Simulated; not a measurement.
# Guessed and relaxed cells of Bi2Te2Se

The guess for Bi2Te2Se was made by a generator: random cell by space group and Wyckoff sites (I-4m2, No. 119). Its size is a rough estimate.

POSCAR.start

```
Bi Te Se
1.0
    -2.59142    2.59142    5.68413
     2.59142   -2.59142    5.68413
     2.59142    2.59142   -5.68413
Bi Te Se
2 2 1
Direct
  0.50000 0.50000 0.00000
  0.25000 0.75000 0.50000
  0.91905 0.41905 0.50000
  0.58095 0.08095 0.50000
  0.00000 0.00000 0.00000
```

Level of theory: DFT PBE, scalar-relativistic, plane waves, PAW. Cutoff 420 eV, Gaussian smearing, Γ-centred meshes. Cell and atoms relax first on a coarse mesh and then on a finer one. In between, the cell is made exact in the group found at 0.06 Å. In metals the finer mesh still leaves noise of several meV/atom or more. The steps can't lower the symmetry of their start. No spin polarisation.

POSCAR.end

```
Bi Te Se
1.0
    -2.96879    2.96879    4.87316
     2.96879   -2.96879    4.87316
     2.96879    2.96879   -4.87316
Bi Te Se
2 2 1
Direct
  0.50000 0.50000 0.00000
  0.25000 0.75000 0.50000
  0.93006 0.43006 0.50000
  0.56994 0.06994 0.50000
  0.00000 0.00000 0.00000
```

The symmetry stays I-4m2 (No. 119). The volume per atom grows by 12.5 %, from 30.5 to 34.4 Å³. The shortest distance goes from 2.75 Å (Bi–Te and Te–Se) to 3.05 Å (Bi–Te and Te–Se). The ratio c/a of the conventional cell changes by a factor of 0.75. The energy falls by about 0.50 eV/atom (the start's value is from the coarse mesh).

```
Volume per atom                             : 34.36 Å³
Density                                     : 7.27 g/cm³
Energy over the elements                    : +0.23 eV/atom
Gap on the 10×10×10 mesh of the 5-atom cell : 0 eV (a metal)
```

Energies over the elements count from the elements' standard structures at the same level, with no fitted energy shifts. A positive value: parting into the elements would lower its energy.

The last run used Gaussian smearing of 0.10 eV. Spin–orbit coupling, which can matter for Bi and Te, is left out. The reference forms of Se and Te are held partly by dispersion forces, which this level lacks. A structure relaxed within its symmetry needn't be a true minimum. In all, the 3 runs took 11 min on 1 thread of Arm Neoverse V1, with other jobs on the host. Another cell of Bi2Te2Se relaxed alike, in R-3m (a Materials Project cell), lies 0.53 eV/atom lower, so this cell isn't the stable form at this level.
